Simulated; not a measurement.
All numbers below come from an electronic-structure code, DFT PBE, scalar-relativistic, plane waves, PAW. All cells share a 420 eV cutoff and Γ-centred k meshes spaced at most about 0.3 Å⁻¹ (2π included). No spin polarisation.

Each guess is relaxed in cell and atoms at zero pressure, on a coarse mesh first where it starts far from rest and then on a converged one. The steps can't lower the symmetry of the start, but it can rise. Energies are static (0 K, no zero-point motion).

Two unrelaxed guesses for Si3N4:

A.

```yaml
crystal:
  lattice:
    - [4.14144, 0.00000, 0.00000]
    - [0.00000, 4.14144, 0.00000]
    - [0.00000, 0.00000, 4.14144]
  atoms:
    - { symbol: Si, position: [0.00000, 0.00000, 0.50000] }
    - { symbol: Si, position: [0.00000, 0.50000, 0.00000] }
    - { symbol: Si, position: [0.50000, 0.00000, 0.00000] }
    - { symbol: N, position: [0.25000, 0.25000, 0.25000] }
    - { symbol: N, position: [0.25000, 0.75000, 0.75000] }
    - { symbol: N, position: [0.75000, 0.25000, 0.75000] }
    - { symbol: N, position: [0.75000, 0.75000, 0.25000] }
```

B.

```yaml
crystal:
  lattice:
    - [2.80692, 0.00000, 0.00000]
    - [-1.40346, 2.43086, 0.00000]
    - [0.00000, 0.00000, 11.07566]
  atoms:
    - { symbol: Si, position: [0.00000, 0.00000, 0.24493] }
    - { symbol: Si, position: [0.00000, 0.00000, 0.75507] }
    - { symbol: Si, position: [0.00000, 0.00000, 0.50000] }
    - { symbol: N, position: [0.33333, 0.66667, 0.37138] }
    - { symbol: N, position: [0.66667, 0.33333, 0.62862] }
    - { symbol: N, position: [0.66667, 0.33333, 0.87527] }
    - { symbol: N, position: [0.33333, 0.66667, 0.12473] }
```

**Question.** Where do they end, and which end is lower?

**Answer.** A ends lower, by 0.70 eV/atom. A: P-43m at 10.1 Å³/atom → P-43m at 10.1 Å³/atom; B: P-3m1 at 10.8 Å³/atom → P-3m1 at 10.9 Å³/atom. Counting N atoms around Si (those within 1.25 times the shortest such distance or 1.15 times the sum of covalent radii, 1.27 where that leaves under three; a slash parts the counts of unlike sites), the end of A has Si 4 and the end of B has Si 3/6. End of A. Conventional cell: a = 4.131 Å. Si has 4 N at 1.77 Å; N has 3 Si at 1.77 Å. End of B. Conventional cell: a = 2.806 Å, c = 11.158 Å. Si on a site of symmetry 3m is surrounded by 3 N at 1.75 Å; Si on a site of symmetry -3m is surrounded by 6 N at 1.90 Å; N on its first site has 3 Si at 1.90 Å; 1 more site not described.

Ends held by symmetry can be saddle points. Neither end is the lowest form computed: that has space group P6_3/m (No. 176), is reached from a measured cell (COD) and lies 243 meV/atom below the better end. No dispersion correction is applied, so the spacing and binding between layers, chains or molecules are poorly described (P-3m1), and this can change margins and order among such cells. Some types were kept out of the candidates beforehand, so the set may lack a known form.
